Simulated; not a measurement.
Quadrupolar parameters in Ti₅Ge₃ under strain

The cell is an entry of the Crystallography Open Database (COD), relaxed with PBE at fixed cell and then changed (z compressed by 2 %, ions relaxed).

```
CELL_PARAMETERS angstrom
7.53700 0.00000 0.00000
-3.76850 6.52723 0.00000
0.00000 0.00000 5.11854
ATOMIC_POSITIONS crystal
Ti 0.33333 0.66667 0.00000
Ti 0.66667 0.33333 0.50000
Ti 0.66667 0.33333 0.00000
Ti 0.33333 0.66667 0.50000
Ti 0.24837 0.00000 0.25000
Ti 0.24837 0.24837 0.75000
Ti 0.00000 0.24837 0.25000
Ti 0.75163 0.00000 0.75000
Ti 0.75163 0.75163 0.25000
Ti 0.00000 0.75163 0.75000
Ge 0.60997 0.00000 0.25000
Ge 0.60997 0.60997 0.75000
Ge 0.00000 0.60997 0.25000
Ge 0.39003 0.00000 0.75000
Ge 0.39003 0.39003 0.25000
Ge 0.00000 0.39003 0.75000
```

Atom numbers follow the list; atoms alike are taken as one site, whose name carries the number of the first.

The numbers come from a DFT calculation (PBE, plane waves and PAW, scalar-relativistic, 420 eV cutoff, Γ-centred 6×6×7 k-points, Fermi–Dirac smearing 0.05 eV).

V_zz is the principal component of the electric field gradient with the largest magnitude, η = (V_xx − V_yy)/V_zz and C_Q = eQV_zz/h.

⁴⁷Ti: I = 5/2, Q = 302.0 mb; ⁷³Ge: I = 9/2, Q = -196.0 mb. Q values from Pyykkö, Mol. Phys. 116, 1328 (2018).

```json
{"site": "Ti1", "atoms (order as listed)": "1, 2, 3, 4", "first shell": "2 Ti at 2.56 Å, 6 Ge at 2.66 Å", "V_xx, V_yy, V_zz (10²¹ V/m²)": "0.68, 0.68, -1.37", "η": "0.00", "C_Q (MHz)": "-9.97"}
{"site": "Ti5", "atoms (order as listed)": "5, 6, 7, 8, 9, 10", "first shell": "5 Ge at 2.58–2.77 Å, 10 Ti at 3.16–3.24 Å", "V_xx, V_yy, V_zz (10²¹ V/m²)": "1.04, 2.37, -3.41", "η": "0.39", "C_Q (MHz)": "-24.9"}
{"site": "Ge", "atoms (order as listed)": "11, 12, 13, 14, 15, 16", "first shell": "9 Ti at 2.58–2.77 Å, 2 Ge at 3.05 Å", "V_xx, V_yy, V_zz (10²¹ V/m²)": "-0.65, -6.56, 7.20", "η": "0.82", "C_Q (MHz)": "-34.1"}
```

An axis of threefold or higher order runs through Ti1, so V_zz lies along it and η is zero.

The run finds no gap above 0.1 eV (a metal, or nearly one), so the gradients can move by 10 % or more with the k-mesh.

The relaxation (3 steps) took 35 s of wall time (2.2 min of CPU time) and 1.5 GiB at its peak, on 4 threads of Intel Xeon Platinum 8375C CPU @ 2.90GHz (Ice Lake) (x86_64; 16 cores open to the job, memory cap 8.0 GiB, no GPU), a shared host with a load of 0.6 a core.
